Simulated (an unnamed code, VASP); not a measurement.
Given: the input of a run of the unnamed code on VH2.

Contents of input.yaml:

```yaml
crystal:
  lattice:
    - [0.0, 2.1211673534, 2.1211673534]
    - [2.1211673534, 0.0, 2.1211673534]
    - [2.1211673534, 2.1211673534, 0.0]
  atoms:
    - { symbol: V, position: [0.0, 0.0, 0.0], spin: 2.0 }
    - { symbol: H, position: [0.75, 0.75, 0.75] }
    - { symbol: H, position: [0.25, 0.25, 0.25] }
hamiltonian:
  xc: pbe
  pseudopotentials: { kind: paw }
magnetization:
  spin_polarized: true
kpoints:
  mp_grid: { grid: [11, 11, 11] }
scf:
  occupations: { method: fermi_dirac, width: 0.05 }
output:
  forces: true
  stress: true
  eigenvalues: true
```

Potentials or basis: unnamed-code PAW.

The run is started by

```console
$ dft run input.yaml --threads 2 --pin off --max-ram 5120MiB --backend cpu --events-out ev --progress --plain --runs-dir out
```

Q: Translate it to VASP 6.6.1. Potentials there: VASP PAW PBE potentials, release 64 (V_sv, H).

A: As run (the cutoff follows the program's own potentials):

INCAR

```
SYSTEM = VH2
ALGO = Normal
EDIFF = 1E-7
ENCUT = 520
GGA = PE
ISIF = 2
ISMEAR = -1
ISPIN = 2
LASPH = .True.
LCHARG = .False.
LMAXMIX = 4
LORBIT = 11
LREAL = .False.
LWAVE = .False.
MAGMOM = 2 0 0
NBANDS = 18
NELM = 150
PREC = Accurate
SIGMA = 0.05
```

File KPOINTS:

```
k-points
0
Gamma
  11 11 11
  0 0 0
```

Contents of POSCAR:

```
VH2
1.0
    0.0000000000      2.1211673534      2.1211673534
    2.1211673534      0.0000000000      2.1211673534
    2.1211673534      2.1211673534      0.0000000000
V H
1 2
Direct
    0.0000000000      0.0000000000      0.0000000000
    0.7500000000      0.7500000000      0.7500000000
    0.2500000000      0.2500000000      0.2500000000
```

Potentials or basis: VASP PAW PBE potentials, release 64 (V_sv, H).

The run is started by

```console
$ cat potpaw_PBE.64/V_sv/POTCAR potpaw_PBE.64/H/POTCAR > POTCAR
$ mpirun -np 1 vasp_std > vasp.out
```

Both were run:

|  | VASP | unnamed code | unnamed code less VASP |
| --- | --- | --- | --- |
| gap on the k mesh at the Fermi level (eV) | none | none | - |
| pressure (GPa) | -3.7 | -3.8 | -0.08 |
| net moment per atom (μB) | 0.00 | 0.00 | 0.000 |

A gap of «none» marks a metal or a gap that the smearing closes. With one functional, cell and mesh, what is left measures potentials, basis and numerics.

Caveats: the pressure holds a Pulay correction of +0.3 GPa for the finite cutoff (unnamed code); the starting moments weren't kept (unnamed code).

Cost of the runs:

|  | unnamed code | VASP |
| --- | --- | --- |
| wall time | 1.5 s | not given |
| run on | 2 threads | 1 core |
| processor | Arm Neoverse V2 | Intel Xeon Platinum 8559C (Emerald Rapids) |
| launch command | `dft run input.yaml --threads 2 --pin off --max-ram 5120MiB --backend cpu --events-out ev --progress --plain --runs-dir out` | `mpirun -np 1 vasp_std > vasp.out` |

Each run was timed once on a host shared with other jobs, which can slow it. A time includes anything else that the run computed. The unnamed code was a development build.
